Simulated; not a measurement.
AgAsSe$_{2}$ (space group R-3m) relaxed with several functionals (plane waves to 420 eV, scalar-relativistic PAW, no spin-orbit coupling, symmetry kept). The database cell has 22.54 Å³/atom; its temperature or method isn't stated, so the comparison with it is no error of the functional. No moments.

```tsv
functional	conventional cell	V (Å³/atom)	against the database cell (%)	gap on mesh (eV)	largest moment (μB)
PBE	a = 3.922 Å, b = 3.922 Å, c = 19.651 Å, α = 90.00°, β = 90.00°, γ = 120.00°	21.82	-3.2	0.00	0.00
PBEsol	a = 3.867 Å, b = 3.867 Å, c = 19.035 Å, α = 90.00°, β = 90.00°, γ = 120.00°	20.54	-8.9	0.00	0.00
PBE+D3(BJ)	a = 3.871 Å, b = 3.871 Å, c = 19.234 Å, α = 90.00°, β = 90.00°, γ = 120.00°	20.80	-7.7	0.00	0.00
```

Time and hardware: 3 of the runs behind this (inputs of 4 atoms) took 87 to 95 s of wall time each, on one thread of Intel Xeon 6975P-C (Granite Rapids). The hosts were shared, so the times are rough. The program was a development build.
